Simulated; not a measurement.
SrGaSnH:

```
CELL_PARAMETERS angstrom
4.48290 0.00000 0.00000
-2.24145 3.88231 0.00000
0.00000 0.00000 5.19120
ATOMIC_POSITIONS crystal
Sn 0.33333 0.66667 0.45210
Sr 0.00000 0.00000 0.00000
Ga 0.66667 0.33333 0.60060
H 0.66667 0.33333 0.93660
```

* Program: an electronic-structure code
* Task: relaxation of cell and atoms
* Functional: PBE
* Dispersion: D3(BJ)
* Potentials or basis: built-in PAW
* Cutoff: 420 eV (not typed: the program's choice for these potentials)
* k mesh: 7 × 7 × 5
* Occupations: fermi-dirac, width 0.05 eV
* Spin: no spin polarisation

At the start: volume 22.59 Å³/atom.

Q: How do energy, volume and symmetry change on relaxing?

A: It ends after 6 steps and the volume is 21.47 Å³/atom (-4.9 %); space group P3m1 (No. 156, to 0.05 Å).

Step by step:
```csv
step,energy change (eV),largest force (eV/Å),volume (Å³)
1,0.0000,0.0155,90.35
2,-0.0204,0.2037,86.28
3,-0.0280,0.0474,85.83
4,-0.0282,0.0198,85.91
5,-0.0283,0.0086,85.89
6,-0.0272,0.0080,85.89
```

Final structure:
```
CELL_PARAMETERS angstrom
4.44409 0.00000 0.00000
-2.22204 3.84869 0.00000
0.00000 0.00000 5.02173
ATOMIC_POSITIONS crystal
Sn 0.33333 0.66667 0.44774
Sr 0.00000 0.00000 0.99855
Ga 0.66667 0.33333 0.59885
H 0.66667 0.33333 0.94417
```

Caveat: the plane-wave basis is chosen anew once the cell has moved, so the energies of steps on either side of that aren't comparable.

Timing: the PBE+D3(BJ) cell relaxation behind this (4 atoms in its input) took 31 s of wall time on 2 threads of Arm Neoverse V2, with a peak memory of 0.39 GiB. The command was `dft run input.yaml --threads 2 --pin off --max-ram 5632MiB --backend cpu --events-out ev --progress --plain --runs-dir out`. The host was shared, so the time is rough. The program was a development build.
